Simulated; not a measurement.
## Band table of BaS

```xyz
2
Lattice="0.0000 3.2257 3.2257 3.2257 0.0000 3.2257 3.2257 3.2257 0.0000" Properties=species:S:1:pos:R:3 pbc="T T T"
Ba    0.0000    0.0000    0.0000
S     3.2257    3.2257    3.2257
```

Atom numbers follow the list: Ba1, S2.

The cell is the one relaxed in the Materials Project (mp-1500), not relaxed further here; entries there can be hypothetical.

No spin–orbit coupling, which matters for the heavy atoms here.

The calculation used DFT, r2SCAN, all-electron LAPW, scalar-relativistic.

Sampling and basis: a Γ-centred 7×7×7 k mesh, Fermi–Dirac smearing of 0.02 eV, basis error target 1 meV/atom, no spin polarisation.

Path points, in fractions of the reciprocal vectors: Γ (0.000, 0.000, 0.000), X (0.500, 0.000, 0.500), U (0.625, 0.250, 0.625), K (0.375, 0.375, 0.750), L (0.500, 0.500, 0.500), W (0.500, 0.250, 0.750). Levels in eV from the valence-band top; bands 15 to 24, counted from the lowest band of the run. The gap is 2.60 eV, indirect from Γ to X (0.5, 0, 0.5).

```
# k(1/Å) point b15 b16 b17 b18 b19 b20 b21 b22 b23 b24
0.000 Γ -11.44 -11.44 -11.44 -10.69 0.00 0.00 0.00 4.16 4.38 4.38
0.122 - -11.55 -11.44 -11.44 -10.56 -0.21 -0.02 -0.02 4.27 4.32 4.52
0.243 - -11.75 -11.46 -11.46 -10.34 -0.64 -0.06 -0.06 3.97 4.61 4.89
0.365 - -11.92 -11.49 -11.49 -10.16 -1.01 -0.11 -0.11 3.62 4.91 5.47
0.487 - -12.01 -11.53 -11.53 -10.10 -1.18 -0.14 -0.14 3.28 5.26 5.86
0.609 - -12.03 -11.56 -11.56 -10.18 -1.10 -0.15 -0.15 2.99 5.65 6.08
0.730 - -11.99 -11.59 -11.59 -10.35 -0.86 -0.14 -0.14 2.77 6.07 6.29
0.852 - -11.91 -11.60 -11.60 -10.53 -0.60 -0.13 -0.13 2.64 6.45 6.45
0.974 X -11.88 -11.61 -11.61 -10.60 -0.49 -0.12 -0.12 2.60 6.51 6.62
1.017 - -11.87 -11.62 -11.61 -10.59 -0.49 -0.14 -0.13 2.62 6.54 6.64
1.060 - -11.87 -11.66 -11.61 -10.55 -0.49 -0.19 -0.16 2.68 6.60 6.70
1.103 - -11.86 -11.71 -11.60 -10.50 -0.49 -0.26 -0.20 2.78 6.71 6.78
1.146 - -11.86 -11.77 -11.60 -10.43 -0.49 -0.36 -0.25 2.91 6.85 6.90
1.189 - -11.85 -11.84 -11.59 -10.35 -0.49 -0.48 -0.32 3.07 6.99 7.01
1.232 - -11.91 -11.83 -11.58 -10.27 -0.60 -0.49 -0.39 3.27 6.76 7.10
1.275 - -11.97 -11.82 -11.57 -10.19 -0.73 -0.49 -0.46 3.48 6.54 7.15
1.318 U -12.04 -11.80 -11.56 -10.11 -0.85 -0.54 -0.49 3.73 6.31 7.14
1.393 - -12.07 -11.79 -11.56 -10.07 -0.93 -0.56 -0.49 3.89 6.06 7.10
1.467 - -12.10 -11.76 -11.59 -10.02 -1.01 -0.56 -0.50 4.14 5.65 7.06
1.542 - -12.12 -11.73 -11.62 -9.99 -1.08 -0.56 -0.51 4.44 5.22 7.03
1.616 - -12.12 -11.71 -11.63 -9.98 -1.10 -0.55 -0.52 4.78 4.84 7.02
1.691 - -12.12 -11.73 -11.62 -9.99 -1.08 -0.56 -0.51 4.44 5.22 7.03
1.766 - -12.10 -11.76 -11.59 -10.02 -1.01 -0.56 -0.50 4.14 5.65 7.06
1.840 - -12.07 -11.79 -11.56 -10.07 -0.93 -0.56 -0.49 3.89 6.06 7.10
1.915 K -12.04 -11.80 -11.56 -10.11 -0.85 -0.54 -0.49 3.73 6.31 7.14
2.044 - -12.20 -11.74 -11.53 -9.90 -1.19 -0.74 -0.48 4.56 5.70 6.64
2.173 - -12.29 -11.68 -11.49 -9.78 -1.39 -0.87 -0.44 5.17 5.44 6.11
2.302 - -12.29 -11.62 -11.46 -9.75 -1.43 -0.88 -0.37 4.75 5.61 5.81
2.431 - -12.21 -11.56 -11.45 -9.84 -1.28 -0.78 -0.28 4.47 5.19 5.54
2.560 - -12.04 -11.51 -11.44 -10.03 -0.97 -0.58 -0.18 4.32 4.84 5.18
2.689 - -11.81 -11.47 -11.44 -10.28 -0.55 -0.32 -0.09 4.29 4.59 4.75
2.819 - -11.57 -11.45 -11.44 -10.55 -0.17 -0.09 -0.02 4.35 4.35 4.44
2.948 Γ -11.44 -11.44 -11.44 -10.69 0.00 0.00 0.00 4.16 4.38 4.38
3.053 - -11.53 -11.44 -11.44 -10.59 -0.10 -0.05 -0.05 4.29 4.39 4.44
3.159 - -11.73 -11.44 -11.44 -10.38 -0.36 -0.18 -0.18 4.35 4.61 4.61
3.264 - -11.95 -11.45 -11.45 -10.15 -0.69 -0.35 -0.35 4.40 4.87 4.87
3.369 - -12.15 -11.45 -11.45 -9.93 -1.04 -0.54 -0.54 4.52 5.23 5.23
3.475 - -12.32 -11.46 -11.46 -9.74 -1.34 -0.71 -0.71 4.75 5.66 5.66
3.580 - -12.44 -11.47 -11.47 -9.60 -1.58 -0.85 -0.85 5.08 6.14 6.14
3.686 - -12.52 -11.47 -11.47 -9.51 -1.73 -0.93 -0.93 5.50 6.38 6.60
3.791 L -12.55 -11.47 -11.47 -9.48 -1.78 -0.96 -0.96 5.91 6.01 6.82
3.877 - -12.53 -11.48 -11.47 -9.50 -1.74 -0.95 -0.94 5.79 5.95 6.81
3.963 - -12.49 -11.51 -11.48 -9.56 -1.65 -0.91 -0.88 5.55 5.79 6.83
4.049 - -12.43 -11.56 -11.50 -9.66 -1.51 -0.85 -0.80 5.30 5.54 6.93
4.135 - -12.34 -11.61 -11.53 -9.77 -1.35 -0.77 -0.70 5.08 5.27 7.11
4.222 - -12.23 -11.66 -11.57 -9.88 -1.21 -0.66 -0.60 4.90 5.03 7.20
4.308 - -12.12 -11.71 -11.63 -9.98 -1.10 -0.55 -0.52 4.78 4.84 7.02
4.394 - -12.01 -11.74 -11.70 -10.05 -1.03 -0.47 -0.46 4.71 4.72 6.89
4.480 W -11.96 -11.75 -11.75 -10.07 -1.01 -0.44 -0.44 4.68 4.68 6.84
4.541 - -11.95 -11.77 -11.72 -10.09 -0.98 -0.46 -0.41 4.26 5.13 6.82
4.602 - -11.92 -11.80 -11.69 -10.14 -0.89 -0.48 -0.37 3.87 5.59 6.78
4.662 - -11.87 -11.82 -11.67 -10.21 -0.76 -0.49 -0.32 3.52 6.06 6.73
4.723 - -11.84 -11.81 -11.65 -10.31 -0.59 -0.49 -0.27 3.21 6.53 6.67
4.784 - -11.85 -11.75 -11.63 -10.41 -0.49 -0.42 -0.21 2.95 6.63 6.98
4.845 - -11.87 -11.68 -11.62 -10.51 -0.49 -0.27 -0.17 2.76 6.59 6.86
4.906 - -11.87 -11.63 -11.61 -10.58 -0.49 -0.16 -0.13 2.64 6.55 6.67
4.967 X -11.88 -11.61 -11.61 -10.60 -0.49 -0.12 -0.12 2.60 6.51 6.62
```

Cost: the run behind this (2 atoms in its input) took 9.8 s of wall time on one thread (processor not recorded). The program was a development build.
